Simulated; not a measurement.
ZrO2:

```
Zr O
1.0
     5.14870    0.00000    0.00000
     0.00000    5.20230    0.00000
    -0.84776    0.00000    5.25516
Zr O
4 8
Cartesian
  0.8210 2.3946 3.7259
  3.0560 4.9958 4.1568
  3.4799 2.8077 1.5293
  1.2449 0.2065 1.0983
  -0.3601 0.8766 4.4474
  4.2372 3.4777 3.4353
  4.6611 4.3257 0.8077
  0.0637 1.7246 1.8199
  1.4816 3.8710 5.1459
  2.3954 1.2699 2.7369
  2.8193 1.3313 0.1093
  1.9055 3.9324 2.5183
```

Base run:

- Program: an electronic-structure code
- Functional: PBE
- Potentials or basis: JTH PAW
- Cutoff: 1380 eV (not typed: the program's choice for these potentials)
- k mesh: 5 × 5 × 5
- Occupations: fermi-dirac, width 0.05 eV
- Spin: no spin polarisation

Its results: band gap on the k mesh 3.69 eV, indirect (least direct gap 3.74 eV); pressure 4.6 GPa; largest force 0.138 eV/Å.

The run is repeated on the same cell with these changes: potentials or basis from JTH PAW to built-in PAW; cutoff from 1380 eV (not typed: the program's choice for these potentials) to 420 eV (not typed: the program's choice for these potentials); k mesh from 5 × 5 × 5 to 3 × 3 × 3. What comes out?

Band gap on the k mesh 3.77 eV, indirect (least direct gap 3.87 eV); pressure 4.9 GPa; largest force 0.140 eV/Å.

Caveats: odd divisions of the mesh miss points on the zone boundary, where band edges often lie, so the gap on the mesh can be too wide (some runs).

Wall-clock times with 12 atoms in the input: PBE single point, 2.5 s; PBE band structure, 2.4 min. They ran on 4 threads of AMD EPYC 7R43 (Zen 3). Launch command: `dft run input.yaml --threads 4 --pin off --max-ram 11264MiB --backend cpu --events-out ev --progress --plain --runs-dir out`. The times give a sense of scale, and aren't a controlled comparison. The hosts were shared with other jobs. The program was a development build.
